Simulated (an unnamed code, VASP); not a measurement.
**NiO2 in VASP and in the unnamed code**

```
Ni O
1.0
     2.79878    0.00000    0.00000
    -1.39939    2.42382    0.00000
     0.00000    0.00000    4.61827
Ni O
1 2
Cartesian
  0.0000 0.0000 2.3091
  0.0000 1.6159 1.3576
  1.3994 0.8079 3.2607
```

The cell comes from a database or a generator and needn't be the stable form of this composition.

Alike in both runs: task single point; functional PBE; k mesh 11 × 11 × 6; occupations fermi-dirac, width 0.05 eV; collinear spin, ferromagnetic start.

```csv
,VASP,unnamed code
version,VASP 6.6.1,unnamed code
potentials or method,"VASP PAW PBE potentials, release 64 (Ni, O)",unnamed-code PAW
plane-wave cutoff (eV),520,420
valence electrons in the cell,22,30
```

|  | VASP | unnamed code | unnamed code less VASP |
| --- | --- | --- | --- |
| gap on the k mesh at the Fermi level (eV) | 0.93 | 0.96 | +0.027 |
| least direct gap on the mesh (eV) | 1.19 | 1.22 | +0.031 |
| pressure (GPa) | 3.6 | 2.9 | -0.71 |
| largest component of the traceless stress (GPa) | 1.80 | 1.52 | -0.285 |
| rms of the force components (eV/Å) | 0.015 | 0.020 | +0.0049 |
| net moment per atom (μB) | 0.00 | 0.00 | 0.000 |

Atom by atom the forces differ by 0.034 eV/Å (rms over components). With one functional, cell and mesh, what is left measures potentials, basis and numerics. The two sets of potentials don't hold the same shells in valence.

Caveats: an odd mesh through Γ misses points on the zone boundary, where band edges often lie (VASP); odd divisions of the mesh miss points on the zone boundary, where band edges often lie, so the gap on the mesh can be too wide (unnamed code); the pressure holds a Pulay correction of +0.9 GPa for the finite cutoff (unnamed code); the starting moments weren't kept (unnamed code).

How long it took:

|  | VASP | unnamed code |
| --- | --- | --- |
| wall time | not given | 6.4 s |
| run on | 1 core | 1 thread |
| processor | Intel Xeon Platinum 8488C (Sapphire Rapids) | Intel Xeon at 2.3 GHz |
| launch command | `mpirun -np 1 vasp_std > vasp.out` | `dft run input.yaml --threads 1 --pin off --max-ram 3584MiB --backend cpu --events-out ev --progress --plain --runs-dir out` |

Each time is that of a single run on a shared host, so it is rough. A run may also have computed things that aren't shown. The unnamed code was a development build. These times show the scale of the cost.
